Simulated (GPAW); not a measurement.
# Nb (Im-3m) in GPAW: settings compared, part 2 of 2

GPAW 26.7.0. The steps go on from the part before.

## Step 4: Band structure, PBE

The input, run.py:

```python
from ase.dft.bandgap import bandgap
from ase.io import write
from ase.spacegroup import crystal
from ase.units import GPa
from gpaw import GPAW, PW, setup_paths

setup_paths.insert(0, '.')

# Nb 2a
atoms = crystal(['Nb'],
                basis=[[0.0, 0.0, 0.0]],
                spacegroup=229, setting=1,  # Im-3m
                cellpar=[3.3279, 3.3279, 3.3279, 90.0, 90.0, 90.0],
                primitive_cell=True)

calc = GPAW(mode=PW(600),
            xc='PBE',
            kpts={'size': (11, 11, 11), 'gamma': True},
            occupations={'name': 'fermi-dirac', 'width': 0.05},
            nbands=15,
            convergence={'density': 1e-05, 'energy': 1e-05},
            maxiter=150,
            txt='gpaw.txt')
atoms.calc = calc
energy = atoms.get_potential_energy()
forces = atoms.get_forces()
stress = atoms.get_stress()
calc.write('gs.gpw')
write('result.traj', atoms)
print(f'Energy: {energy:.6f} eV')
print('Forces (eV/A):')
print(forces.round(4))
print('Stress (GPa):', (stress / GPa).round(3))
print('Fermi level:', round(calc.get_fermi_level(), 4), 'eV')
print(f'Gap: {bandgap(calc)[0]:.4f} eV, direct: {bandgap(calc, direct=True)[0]:.4f} eV')

path = atoms.cell.bandpath('GHNGPH,PN', npoints=60, eps=1e-4)
bs_calc = calc.fixed_density(kpts=path, symmetry='off', nbands=23,
                             convergence={'bands': 'CBM+6.0', 'eigenstates': 1e-6}, txt='bands.txt')
bs = bs_calc.band_structure()
bs.write('bs.json')
print(f'Gap on the path: {bandgap(bs_calc)[0]:.4f} eV')
```

Potentials or basis: PAW data sets generated in the run's folder for this functional, pw.

The run is started by

```console
gpaw-setup -f PBE Nb
OMP_NUM_THREADS=1 python run.py
```

gpaw.txt:

```text
__  _  _
 | _ |_)|_||  |
 |__||  | ||/\| - 26.7.0

Input parameters:
  mode=PW(ecut=600.0),
  convergence={'density': 1e-05, 'energy': 1e-05},
  kpts=MonkhorstPack(size=(11, 11, 11), gamma=True),
  maxiter=150,
  nbands=15,
  occupations=Occupations(name='fermi-dirac', width=0.05),
  xc=XC(name='PBE')

Diagonalizing LCAO Hamiltonian
Converting LCAO to pw mode

       Nb

Atoms  # Å, Bohr magnetons
|   | symbol |        x |        y |        z |    initial magnetic moments |
|---|--------|----------|----------|----------|-----------------------------|
| 0 |     Nb | 0.000000 | 0.000000 | 0.000000 | ( 0.0000,  0.0000,  0.0000) |

Unit cell  # Å
| periodic |         x |         y |         z |  lengths |     angles |
|----------|-----------|-----------|-----------|----------|------------|
|      yes | -1.663950 |  1.663950 |  1.663950 | 2.882046 | 109.471221 |
|      yes |  1.663950 | -1.663950 |  1.663950 | 2.882046 | 109.471221 |
|      yes |  1.663950 |  1.663950 | -1.663950 | 2.882046 | 109.471221 |

Number of symmetries: 48
Symmetry operations  # r_c * U_cc + t_c -> r_c
|    | kind |            matrix            |
|----|------|------------------------------|
|  0 |  σ   |  1, 1, 1,  0, 0,-1,  0,-1, 0 |
|  1 |  C4  |  1, 1, 1,  0, 0,-1, -1, 0, 0 |
|  2 |  C2  |  1, 1, 1,  0,-1, 0,  0, 0,-1 |
|  3 |  S6  |  1, 1, 1,  0,-1, 0, -1, 0, 0 |
|  4 |  S6  |  1, 1, 1, -1, 0, 0,  0, 0,-1 |
|  5 |  C4  |  1, 1, 1, -1, 0, 0,  0,-1, 0 |
|  6 |  E   |  1, 0, 0,  0, 1, 0,  0, 0, 1 |
|  7 |  σ   |  1, 0, 0,  0, 1, 0, -1,-1,-1 |
|  8 |  σ   |  1, 0, 0,  0, 0, 1,  0, 1, 0 |
|  9 |  C3  |  1, 0, 0,  0, 0, 1, -1,-1,-1 |
| 10 |  C3  |  1, 0, 0, -1,-1,-1,  0, 1, 0 |
[... 135 lines left out ...]

xc functional:
  name: PBE with 2 nearest neighbor stencil

convergence criteria:
[... 6 lines left out ...]
|iter     | |      energy | eigst |  dens |
|---------|-|-------------|-------|-------|
|iter:   1| |  -10.978860 | -0.01 |       |
|iter:   2| |  -10.869873 | -2.64 | -1.01 |
|iter:   3| |  -10.342654 | -1.52 | -1.05 |
|iter:   4| |  -10.342517 | -3.09 | -1.80 |
|iter:   5| |  -10.343266 | -4.16 | -2.14 |
|iter:   6| |  -10.343268 | -6.03 | -3.45 |
|iter:   7| |  -10.343271c| -7.03 | -3.89 |
|iter:   8| |  -10.343271c| -8.44c| -5.13c|

Converged in 8 steps
Energy contributions relative to reference atoms: (reference = -103906.148862)

Energy contributions:
  Kinetic:          -2.285300
  Coulomb:          -2.590635
  Zero:             -0.033561
  External:          0.000000
  Xc:               -5.426486
  Entropy:          -0.014578
  Spinorbit:         0.000000
  ----------------------------
  Free energy:     -10.350560
  Extrapolated:    -10.343271

dipole moment: (-6.090256, -6.090256, -6.090256)  # |e|*Ang

Fermi level: 10.984
Eigenvalues  # (at kpt = [0.000, 0.000, 0.000])
| band index |      eig [eV] | occ [0-2] |
|------------|---------------|-----------|
|          0 |       -43.389 |     2.000 |
|          1 |       -18.785 |     2.000 |
|          2 |       -18.785 |     2.000 |
|          3 |       -18.785 |     2.000 |
|          4 |         5.163 |     2.000 |
|          5 |        11.390 |     0.001 |
|          6 |        11.390 |     0.001 |
|          7 |        11.390 |     0.001 |
|          8 |        14.208 |     0.000 |
|          9 |        14.208 |     0.000 |
|         10 |        25.376 |     0.000 |
|         11 |        25.376 |     0.000 |
|         12 |        25.376 |     0.000 |
|        ... |               |           |
|         14 |        35.599 |     0.000 |

No gap
No difference between direct/indirect transitions

Forces  # eV/Ang
|       x |        y |        z |
|---------|----------|----------|
| 0.00000 | -0.00000 | -0.00000 |  # Nb   0

Stress tensor  # eV/Ang^3
|         x |         y |         z |
|-----------|-----------|-----------|
|  0.017038 | -0.000000 | -0.000000 |
| -0.000000 |  0.017038 |  0.000000 |
| -0.000000 |  0.000000 |  0.017038 |

# Writing to gs.gpw (mode='')
```

stdout:

```text
Energy: -10.343271 eV
Forces (eV/A):
[[ 0. -0. -0.]]
Stress (GPa): [ 2.73  2.73  2.73  0.   -0.   -0.  ]
Fermi level: 10.9841 eV
Gap: 0.0000 eV, direct: 0.0000 eV
Gap on the path: 0.0000 eV
```

bands.txt:

```text
Diagonalizing LCAO Hamiltonian
Converting LCAO to pw mode
convergence criteria:
- Maximum integral of absolute [eigenst]ate change: 1e-06 eV^2 / valence electron
maximum number of iterations: 150

SCF iterations
|iter     | |      energy | eigst |  dens |
|---------|-|-------------|-------|-------|
|iter:   1| |             | -0.24 |       |
[... 63 lines left out ...]
         [ 0.5       , -0.5       ,  0.5       ],
         [ 0.25      ,  0.25      ,  0.25      ],
         [ 0.20833333,  0.20833333,  0.29166667],
         [ 0.16666667,  0.16666667,  0.33333333],
         [ 0.125     ,  0.125     ,  0.375     ],
         [ 0.08333333,  0.08333333,  0.41666667],
         [ 0.04166667,  0.04166667,  0.45833333],
         [ 0.        ,  0.        ,  0.5       ]])),
  maxiter=150,
  nbands=23,
  occupations=Occupations(name='fermi-dirac', width=0.05),
  symmetry=Symmetry(point_group=False, time_reversal=False),
  xc=XC(name='PBE')
```

Results:

```yaml
Free_energy: -10.3506 eV
Pressure: -2.7 GPa
Band_gap_along_the_path: none (metal or under the smearing width)
```

Levels at the corners of the path, in eV from the Fermi level:
```
point  band 3  band 4  band 5  band 6  band 7  band 8  band 9  band 10
    Γ  -29.77  -29.77   -5.82    0.41    0.41    0.41    3.22     3.22
    H  -30.63  -30.63   -3.54   -3.54    5.47    5.47    5.47     8.93
    N  -30.16  -29.78   -3.57   -1.55    2.19    3.25    3.90     6.22
    Γ  -29.77  -29.77   -5.82    0.41    0.41    0.41    3.22     3.22
    P  -30.40  -30.40   -1.05   -1.05   -1.05    4.03    4.03     9.27
    H  -30.63  -30.63   -3.54   -3.54    5.47    5.47    5.47     8.93
    P  -30.40  -30.40   -1.05   -1.05   -1.05    4.03    4.03     9.27
    N  -30.16  -29.78   -3.57   -1.55    2.19    3.25    3.90     6.22
```

## Step 5: Equation of state, r2SCAN+U

The input, run.py:

```python
from ase.eos import EquationOfState
from ase.io import Trajectory, read
from ase.units import GPa
from gpaw import GPAW, PW

atoms = read('Nb.cif')

traj = Trajectory('eos.traj', 'w')
volumes, energies = [], []
for x in [0.94, 0.96, 0.98, 1.0, 1.02, 1.04, 1.06]:
    a = atoms.copy()
    a.set_cell(atoms.cell * x**(1 / 3), scale_atoms=True)
    calc = GPAW(mode=PW(600),
                xc='MGGA_X_R2SCAN+MGGA_C_R2SCAN',
                kpts={'size': (11, 11, 11), 'gamma': True},
                occupations={'name': 'fermi-dirac', 'width': 0.05},
                setups={'Nb': ':d,4.5'},
                nbands=15,
                convergence={'density': 1e-05, 'energy': 1e-05},
                maxiter=150,
                txt=f'eos-{x:.2f}.txt')
    a.calc = calc
    energies.append(a.get_potential_energy(force_consistent=True))
    volumes.append(a.get_volume())
    p = -a.get_stress()[:3].mean() / GPa
    calc.write(f'eos-{x:.2f}.gpw')
    traj.write(a)
    print(f'{x:.2f} {volumes[-1]:10.4f} A^3 {energies[-1]:14.6f} eV {p:9.3f} GPa', flush=True)

v0, e0, B = EquationOfState(volumes, energies, eos='birchmurnaghan').fit()
print(f'V0 = {v0:.4f} A^3, E0 = {e0:.6f} eV, B0 = {B / GPa:.2f} GPa')
```

The input, Nb.cif:

```cif
data_Nb
_cell_length_a 2.88204594
_cell_length_b 2.88204594
_cell_length_c 2.88204594
_cell_angle_alpha 109.47122063
_cell_angle_beta 109.47122063
_cell_angle_gamma 109.47122063
_space_group_name_H-M_alt 'P1'
_space_group_name_Hall 'P 1'
_space_group_IT_number 1
loop_
_space_group_symop_operation_xyz
'x,y,z'
loop_
_atom_site_label
_atom_site_type_symbol
_atom_site_symmetry_multiplicity
_atom_site_Wyckoff_symbol
_atom_site_fract_x
_atom_site_fract_y
_atom_site_fract_z
_atom_site_occupancy
Nb1 Nb 1 a 0.0000000000 0.0000000000 0.0000000000 1
```

Potentials or basis: GPAW PAW data sets (gpaw-data 1.2.1), pw.

The run is started by

```console
OMP_NUM_THREADS=1 python run.py
```

Hardware: 1 thread of Arm Neoverse V1, shared host.

It converged, with:

- Equilibrium volume: 19.20 Å³/atom (rough: see the caveat)
- Bulk modulus: 149 GPa (rough)

Energy against volume, from the lowest point:
```csv
volume (Å³/atom),energy (meV/atom)
17.322,104.39
17.691,64.84
18.060,35.79
18.428,15.91
18.797,4.24
19.165,0.00
19.534,2.60
```

Caveat: the PAW data sets were made with another functional, which shifts forces and pressure a little; the U is typed as a test and isn't derived for this compound.

## Step 6: Equation of state, BLYP

run.py, as its differences from that of step 5:

```diff
@@ -3,5 +3,7 @@
 from ase.units import GPa
-from gpaw import GPAW, PW
+from gpaw import GPAW, PW, setup_paths
 
-atoms = read('Nb.cif')
+setup_paths.insert(0, '.')
+
+atoms = read('POSCAR')
 
@@ -13,8 +15,8 @@
     calc = GPAW(mode=PW(600),
-                xc='MGGA_X_R2SCAN+MGGA_C_R2SCAN',
+                xc='BLYP',
                 kpts={'size': (11, 11, 11), 'gamma': True},
                 occupations={'name': 'fermi-dirac', 'width': 0.05},
-                setups={'Nb': ':d,4.5'},
                 nbands=15,
                 convergence={'density': 1e-05, 'energy': 1e-05},
+                eigensolver='davidson',
                 maxiter=150,
```

The input, POSCAR:

```
Nb
1.0
   -1.6639500000      1.6639500000      1.6639500000
    1.6639500000     -1.6639500000      1.6639500000
    1.6639500000      1.6639500000     -1.6639500000
Nb
1
Direct
    0.0000000000      0.0000000000      0.0000000000
```

Potentials or basis: PAW data sets generated in the run's folder for this functional, pw.

The run is started by

```console
gpaw-setup -f BLYP Nb
OMP_NUM_THREADS=1 python run.py
```

What it wrote:

```text
__  _  _
 | _ |_)|_||  |
 |__||  | ||/\| - 26.7.0

Input parameters:
  mode=PW(ecut=600.0),
  convergence={'density': 1e-05, 'energy': 1e-05},
  eigensolver=Davidson(niter=2),
  kpts=MonkhorstPack(size=(11, 11, 11), gamma=True),
  maxiter=150,
  nbands=15,
  occupations=Occupations(name='fermi-dirac', width=0.05),
  xc=XC(name='BLYP')

Diagonalizing LCAO Hamiltonian
Converting LCAO to pw mode

       Nb

Atoms  # Å, Bohr magnetons
|   | symbol |        x |        y |        z |    initial magnetic moments |
|---|--------|----------|----------|----------|-----------------------------|
| 0 |     Nb | 0.000000 | 0.000000 | 0.000000 | ( 0.0000,  0.0000,  0.0000) |

Unit cell  # Å
| periodic |         x |         y |         z |  lengths |     angles |
|----------|-----------|-----------|-----------|----------|------------|
|      yes | -1.629982 |  1.629982 |  1.629982 | 2.823212 | 109.471221 |
|      yes |  1.629982 | -1.629982 |  1.629982 | 2.823212 | 109.471221 |
|      yes |  1.629982 |  1.629982 | -1.629982 | 2.823212 | 109.471221 |

Number of symmetries: 48
Symmetry operations  # r_c * U_cc + t_c -> r_c
|    | kind |            matrix            |
|----|------|------------------------------|
|  0 |  σ   |  1, 1, 1,  0, 0,-1,  0,-1, 0 |
|  1 |  C4  |  1, 1, 1,  0, 0,-1, -1, 0, 0 |
|  2 |  C2  |  1, 1, 1,  0,-1, 0,  0, 0,-1 |
|  3 |  S6  |  1, 1, 1,  0,-1, 0, -1, 0, 0 |
|  4 |  S6  |  1, 1, 1, -1, 0, 0,  0, 0,-1 |
|  5 |  C4  |  1, 1, 1, -1, 0, 0,  0,-1, 0 |
|  6 |  E   |  1, 0, 0,  0, 1, 0,  0, 0, 1 |
|  7 |  σ   |  1, 0, 0,  0, 1, 0, -1,-1,-1 |
|  8 |  σ   |  1, 0, 0,  0, 0, 1,  0, 1, 0 |
|  9 |  C3  |  1, 0, 0,  0, 0, 1, -1,-1,-1 |
| 10 |  C3  |  1, 0, 0, -1,-1,-1,  0, 1, 0 |
[... 132 lines left out ...]

poisson solver:
  ecut: 4800.0  # eV

xc functional:
  name: BLYP with 2 nearest neighbor stencil

convergence criteria:
[... 6 lines left out ...]
|iter     | |      energy | eigst |  dens |
|---------|-|-------------|-------|-------|
|iter:   1| |   -9.397181 | -0.02 |       |
|iter:   2| |   -9.324381 | -1.79 | -1.10 |
|iter:   3| |   -8.947525 | -1.46 | -1.13 |
|iter:   4| |   -8.943512 | -3.52 | -1.85 |
|iter:   5| |   -8.944630 | -3.70 | -2.07 |
|iter:   6| |   -8.944638 | -5.41 | -3.23 |
|iter:   7| |   -8.944645c| -5.95 | -3.59 |
|iter:   8| |   -8.944645c| -8.36c| -4.75 |
|iter:   9| |   -8.944645c| -9.50c| -5.50c|

Converged in 9 steps
Energy contributions relative to reference atoms: (reference = -103920.338275)

Energy contributions:
  Kinetic:           5.486579
  Coulomb:          -8.684603
  Zero:             -0.018834
  External:          0.000000
  Xc:               -5.719805
  Entropy:          -0.015965
  Spinorbit:         0.000000
  ----------------------------
  Free energy:      -8.952628
  Extrapolated:     -8.944645

dipole moment: (-5.953753, -5.953753, -5.953753)  # |e|*Ang

Fermi level: 12.424
Eigenvalues  # (at kpt = [0.000, 0.000, 0.000])
| band index |      eig [eV] | occ [0-2] |
|------------|---------------|-----------|
|          0 |       -41.945 |     2.000 |
|          1 |       -17.208 |     2.000 |
|          2 |       -17.208 |     2.000 |
|          3 |       -17.208 |     2.000 |
|          4 |         6.624 |     2.000 |
|          5 |        12.718 |     0.006 |
|          6 |        12.718 |     0.006 |
|          7 |        12.718 |     0.006 |
|          8 |        15.768 |     0.000 |
|          9 |        15.768 |     0.000 |
|         10 |        27.141 |     0.000 |
|         11 |        27.141 |     0.000 |
|         12 |        27.141 |     0.000 |
|        ... |               |           |
|         14 |        38.464 |     0.000 |

No gap
No difference between direct/indirect transitions

Stress tensor  # eV/Ang^3
|         x |         y |         z |
|-----------|-----------|-----------|
| -0.091233 | -0.000000 | -0.000000 |
| -0.000000 | -0.091233 |  0.000000 |
| -0.000000 |  0.000000 | -0.091233 |

# Writing to eos-0.94.gpw (mode='')
```

eos-0.98.txt:

```text
SCF iterations
|iter     | |      energy | eigst |  dens |
|---------|-|-------------|-------|-------|
|iter:   1| |   -9.472604 | -0.03 |       |
|iter:   2| |   -9.394689 | -1.76 | -1.08 |
|iter:   3| |   -8.996639 | -1.42 | -1.11 |
|iter:   4| |   -8.992528 | -3.50 | -1.84 |
|iter:   5| |   -8.993601 | -3.66 | -2.06 |
[... 37 lines left out ...]
|         11 |        26.408 |     0.000 |
|         12 |        26.408 |     0.000 |
|        ... |               |           |
|         14 |        36.980 |     0.000 |

No gap
No difference between direct/indirect transitions

Stress tensor  # eV/Ang^3
|         x |         y |         z |
|-----------|-----------|-----------|
| -0.041434 |  0.000000 |  0.000000 |
|  0.000000 | -0.041434 |  0.000000 |
|  0.000000 |  0.000000 | -0.041434 |

# Writing to eos-0.98.gpw (mode='')
```

Hardware: 1 thread of Arm Neoverse V1, shared host.

What came out:

```yaml
Equilibrium_volume: 18.80 Å³/atom
Bulk_modulus: 156 GPa
Pressure_derivative_of_the_bulk_modulus: 3.7
```

Energy against volume, from the lowest point:
| volume (Å³/atom) | energy (meV/atom) |
| --- | --- |
| 17.322 | 64.13 |
| 17.691 | 34.85 |
| 18.060 | 15.04 |
| 18.428 | 3.67 |
| 18.797 | 0.00 |
| 19.165 | 3.41 |
| 19.534 | 13.32 |

## Step 7: Comparison with measurements

Step 6. Against the measured bulk modulus of Nb, 169 GPa (quoted in “Pressure effects on the electronic structure and superconductivity of (TaNb)0.67(HfZrTi)0.33 high entropy alloy”, 2019, arxiv:1910.08312), the calculated 156 GPa is off by -7.5 %. The fit is for a static lattice scaled at fixed shape and fixed fractional positions.
